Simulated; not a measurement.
# TlS: scans of the energy surface

The task here is to estimate one member of a computed series from the others.

Method: DFT PBE+D3(BJ), scalar-relativistic, plane waves, PAW.

## The starting structure

It takes space group Pm-3m (No. 221, cubic). The conventional cell has a = 3.596 Å, b = 3.596 Å, c = 3.596 Å, α = 90.00°, β = 90.00°, γ = 90.00°. Around Tl (site symmetry m-3m) lie 8 S at 3.11 Å. S (site symmetry m-3m) is surrounded by 8 Tl at 3.11 Å.

Structure file:

```cif
data_structure
_symmetry_space_group_name_H-M 'Pm-3m'
_symmetry_Int_Tables_number 221
_cell_length_a 3.5956
_cell_length_b 3.5956
_cell_length_c 3.5956
_cell_angle_alpha 90.000
_cell_angle_beta 90.000
_cell_angle_gamma 90.000
_cell_volume 46.49
loop_
_atom_site_label
_atom_site_type_symbol
_atom_site_symmetry_multiplicity
_atom_site_Wyckoff_symbol
_atom_site_fract_x
_atom_site_fract_y
_atom_site_fract_z
_atom_site_occupancy
Tl1 Tl 1 b 0.50000 0.50000 0.50000 1
S1 S 1 a 0.00000 0.00000 0.00000 1
```

It goes back to an entry of the Materials Project, which need not be the stable form.

No relaxation comes first: the listed cell is the starting point.

The first run:

At fixed volume and fractional coordinates, lengths along (0.000, 0.000, 1.000) are scaled against those across it; ρ is that ratio over its starting value.

input.yaml

```yaml
crystal:
  lattice:
    - [4.0361670064, 0.0, 0.0]
    - [0.0, 4.0361670064, 0.0]
    - [0.0, 0.0, 2.8535700735]
  atoms:
    - { symbol: Tl, position: [0.5, 0.5, 0.5] }
    - { symbol: S, position: [0.0, 0.0, 0.0] }
basis:
  ecutwfc: 420
kpoints:
  mp_grid: { grid: [14, 14, 14] }
hamiltonian:
  xc: pbe
  dispersion: d3bj
scf:
  occupations: { method: gaussian, width: 0.15 }
output:
  forces: true
  stress: true
  eigenvalues: true
```

On the command line:

```sh
dft run input.yaml --threads 1 --pin off --max-ram 1228MiB --backend cpu --events-out ev --progress --plain --runs-dir out
```

Steps of the session up to this table: At ρ = 0.707; ρ = 1.414; At ρ = 0.850; At ρ = 1.200; ρ = 0.780; At ρ = 1.300; ρ = 0.920.

One of the session's tables, all rows but one given; the rest of the session is left out.

Collected from the runs (energy zero: the undisturbed cell):

| ρ | ΔE (meV/atom) | pressure (GPa) |
| --- | --- | --- |
| 0.707 | 107.0 | 2.6 |
| 0.780 | 73.6 | 0.9 |
| 0.850 | 44.0 | -0.3 |
| 0.920 | 13.5 | -1.5 |
| 1.000 | 0.0 | -1.9 |
| 1.200 | ? | ? |
| 1.300 | 147.8 | 1.1 |
| 1.414 | 176.6 | 1.4 |

Estimate the missing values for ρ = 1.200.

Worked estimate for «ΔE (meV/atom)». A straight line through the neighbours (1.000, 0.0) and (1.300, 147.8) gives 0.0 + (147.8 − 0.0) × (1.200 − 1.000) / (1.300 − 1.000) = 98.5; a parabola fitted to 4 rows on both sides gives 89.7.

**Answer.** ΔE (meV/atom): 95.6; pressure (GPa): -0.1. In «ΔE (meV/atom)» the line misses by +2.9 and the parabola by -5.9.

To keep in mind: Spin polarisation is off in the runs that give these values; a magnetic solution could lie lower.

Cost: 15 of the runs behind this (PBE+D3(BJ) single point; inputs of 2 atoms) took 2.4 to 8.3 s of wall time each (median 6.5 s), on one thread (processor not recorded). The program was a development build.
